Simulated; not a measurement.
NbRh3: levels along high-symmetry lines

```
Nb Rh
1.0
     3.85700    0.00000    0.00000
     0.00000    3.85700    0.00000
     0.00000    0.00000    3.85700
Nb Rh
1 3
Cartesian
  0.0000 0.0000 0.0000
  0.0000 1.9285 1.9285
  1.9285 0.0000 1.9285
  1.9285 1.9285 0.0000
```

Atom numbers follow the list: Nb1, Rh2, Rh3, Rh4.

The conventional cell has a = 3.857 Å, b = 3.857 Å, c = 3.857 Å, α = 90.00°, β = 90.00°, γ = 90.00°. Nb (atom 1) is surrounded by 12 Rh at 2.73 Å. Rh (atom 2) has 4 Nb at 2.73 Å and 8 Rh at 2.73 Å as nearest neighbours.

The geometry is COD entry 1539040, unchecked; take it as a test cell.

Level of theory: DFT, PBE, all-electron LAPW, scalar-relativistic.

The runs use a Γ-centred 9×9×9 k mesh, Fermi–Dirac smearing of 0.05 eV, basis error target 0.5 meV/atom, no spin polarisation.

Points in fractions of the reciprocal vectors of this cell: Γ (0, 0, 0), X (0, 0.5, 0), M (0.5, 0.5, 0), R (0.5, 0.5, 0.5). The path joins them by straight lines in the order Γ–X–M–Γ–R–X–R–M; legs that retrace an earlier one aren't tabulated. Energies are in eV from the Fermi level.

Problem. Metal or insulator at this level of theory?

Solution. No gap opens: metallic or semimetallic.

Problem. Tabulate bands 52 to 58, counted from the lowest band of the run, along the path.

Solution. 
```csv
k (1/Å),point,band 52,band 53,band 54,band 55,band 56,band 57,band 58
0.00,Γ,0.46,0.98,0.98,0.98,2.72,2.72,3.55
0.20,,0.30,0.37,0.37,0.98,2.17,2.56,2.65
0.41,,-0.82,-0.49,-0.15,0.76,0.98,1.73,1.73
0.61,,-1.57,-0.94,-0.72,-0.27,0.87,0.87,0.98
0.81,X,-1.41,-1.41,-1.29,-0.23,0.45,0.45,0.98
1.02,,-1.40,-1.25,-0.88,-0.58,0.20,1.03,1.03
1.22,,-1.38,-1.27,-1.07,-0.75,-0.31,1.06,1.41
1.43,,-1.61,-1.52,-1.29,-1.19,-0.79,1.04,1.25
1.63,M,-1.90,-1.77,-1.77,-1.21,-0.99,1.02,1.02
1.92,,-1.63,-1.51,-1.36,-0.69,-0.54,1.30,1.35
2.20,,-1.30,-1.22,-0.51,0.06,0.23,1.45,1.76
2.49,,-0.22,0.01,0.23,0.78,1.50,2.28,2.30
2.78,Γ,0.46,0.98,0.98,0.98,2.72,2.72,3.55
3.13,,-0.45,-0.45,-0.13,0.79,1.00,2.10,2.10
3.49,,-1.51,-1.11,-1.11,-0.94,0.67,1.05,1.05
3.84,,-1.22,-1.22,-1.12,-0.14,0.58,1.41,1.41
4.19,R,0.55,0.55,0.55,0.73,1.19,1.19,1.19
4.48,,-0.93,-0.81,-0.56,0.02,0.48,1.54,1.88
4.77,,-1.88,-1.82,-1.78,-0.78,0.34,1.61,1.70
5.06,,-1.56,-1.31,-0.96,-0.66,0.41,0.96,1.34
5.34,X,-1.41,-1.41,-1.29,-0.23,0.45,0.45,0.98
6.50,R,0.55,0.55,0.55,0.73,1.19,1.19,1.19
6.70,,-0.26,-0.26,-0.12,0.33,0.39,1.76,1.76
6.90,,-1.40,-1.34,-1.34,-0.92,-0.05,1.71,1.71
7.11,,-1.91,-1.90,-1.90,-1.44,-0.62,1.25,1.25
7.31,M,-1.90,-1.77,-1.77,-1.21,-0.99,1.02,1.02
```

Time and hardware: the run behind this (4 atoms in its input) needed 82 s of wall time on one thread (processor not recorded). The program was a development build.
